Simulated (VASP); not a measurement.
The system is LuCuS2.

```
CELL_PARAMETERS angstrom
3.82995 0.00000 0.00000
-1.91498 3.31684 0.00000
0.00000 0.00000 6.06581
ATOMIC_POSITIONS crystal
Lu 0.33333 0.66667 0.00287
Cu 0.66667 0.33333 0.39768
S 0.00000 0.00000 0.26903
S 0.66667 0.33333 0.77343
```

The cell comes from a database or a generator and needn't be the stable form of this composition.

| Property | Result |
| --- | --- |
| Program | VASP 6.6.1 |
| Task | single point |
| Functional | PBE |
| Potentials or basis | VASP PAW PBE potentials, release 64 (Lu, Cu, S) |
| Cutoff | 520 eV |
| k mesh | 8 × 8 × 5 |
| Occupations | fermi-dirac, width 0.05 eV |
| Spin | no spin polarisation |

On this cell: pressure 2.5 GPa; largest force 0.152 eV/Å; band gap on the k mesh 1.39 eV, indirect (least direct gap 1.89 eV).

The same run follows on a disturbed copy (atoms moved at random, drawn with an rms of 0.05 Å):

```
Lu Cu S
1.0
     3.82995    0.00000    0.00000
    -1.91498    3.31684    0.00000
     0.00000    0.00000    6.06581
Lu Cu S
1 1 2
Direct
  0.32642 0.66023 0.99832
  0.66999 0.33828 0.40267
  0.01131 0.00705 0.26053
  0.67193 0.34423 0.77184
```

Problem. What does the disturbed cell give?

Solution. The energy moves by +8.0 meV/atom; pressure 3.0 GPa; largest force 0.396 eV/Å; band gap on the k mesh 1.43 eV, indirect (least direct gap 1.95 eV).

Forces on the atoms (eV/Å):
```
Lu   0.134  0.312  0.202
Cu   0.053  0.012 -0.320
S   -0.164 -0.080  0.349
S   -0.023 -0.245 -0.231
```

Stress tensor (GPa, compression positive):
```
 3.24  0.14 -0.10
 0.14  2.35  0.48
-0.10  0.48  3.45
```

Caveats: spin-orbit coupling is left out, which moves the levels of the heavy elements; an odd mesh through Γ misses points on the zone boundary, where band edges often lie.

Of two timed runs behind this (PBE single point; inputs of 4 atoms), the shorter took 2.5 min of wall time and the longer 13 min, on one MPI rank of Intel Xeon Platinum 8375C (Ice Lake). Launch command: `mpirun -np 1 vasp_std > vasp.out`. The hosts were shared with other jobs, which can slow a run.
